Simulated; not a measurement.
NaLuO2, space group R-3m, a phonon calculation by linear response

Computed with an electronic-structure code through its Python package.

`dfpt.py`:
```python
# -*- coding: utf-8 -*-
"""Zone-centre and zone-boundary phonons of NaLuO2 by linear response."""

from pathlib import Path
import argparse

import dft as az
import numpy as np

parser = argparse.ArgumentParser(description="Zone-centre and zone-boundary phonons of NaLuO2 by linear response.")
parser.add_argument("--xc", default="LDA", help="exchange-correlation functional")
parser.add_argument("--mesh", type=int, nargs=3, default=[6, 6, 6], help="k-point sampling")
args = parser.parse_args()

vectors = np.array([
    [1.64701376, 0.95090384, 5.45060314],
    [-1.64701376, 0.95090384, 5.45060314],
    [0.0, -1.90180768, 5.45060314],
])
structure = (
    az.Lattice.of(vectors)
    .atom("Na", (0.0, 0.0, 0.0))
    .atom("Lu", (0.5, 0.5, 0.5))
    .atom("O", (0.23627967, 0.23627967, 0.23627967))
    .atom("O", (0.76372033, 0.76372033, 0.76372033))
)

base = (
    structure.calculation()
    .occupations(az.OccupationsMethod.FIXED)  # no smearing
    .functional(args.xc)
    .kpoints(*args.mesh)
    .phonons("dfpt")
)
res = base.run(threads=1, backend="cpu", runs_dir="runs")
ph = res.phonons

print("Gamma modes (1/cm):", " ".join(f"{w:.1f}" for w in ph.gamma_omega_inv_cm))
print("in meV:", " ".join(f"{w * 0.1239842:.2f}" for w in ph.gamma_omega_inv_cm))
```

Running `python dfpt.py` prints:
```text
DeckWarning: basis.ecutwfc = 420 eV, auto-derived from the records' recommended cutoffs: set by Na (normal level)
Gamma modes (1/cm): 0.0 0.0 0.0 128.5 128.5 233.4 260.2 260.2 360.3 392.9 392.9 499.6
in meV: 0.00 0.00 0.00 15.93 15.93 28.94 32.26 32.26 44.68 48.72 48.72 61.95
```
(Warnings from the package without file and line.)

What to keep in mind:
- The cell isn't relaxed first, so the values belong to this volume.
- No non-analytic term is added, so at the zone centre the longitudinal optical modes of a polar crystal aren't split off.
- The structure comes from a database of computed cells and needn't be a stable or known phase.
- The structure is taken as given; imaginary modes can come from an unrelaxed or unstable start.
- Timing: 2.1 min on 1 thread of Arm Neoverse V1, with other jobs on the host, peak memory 0.68 GiB.
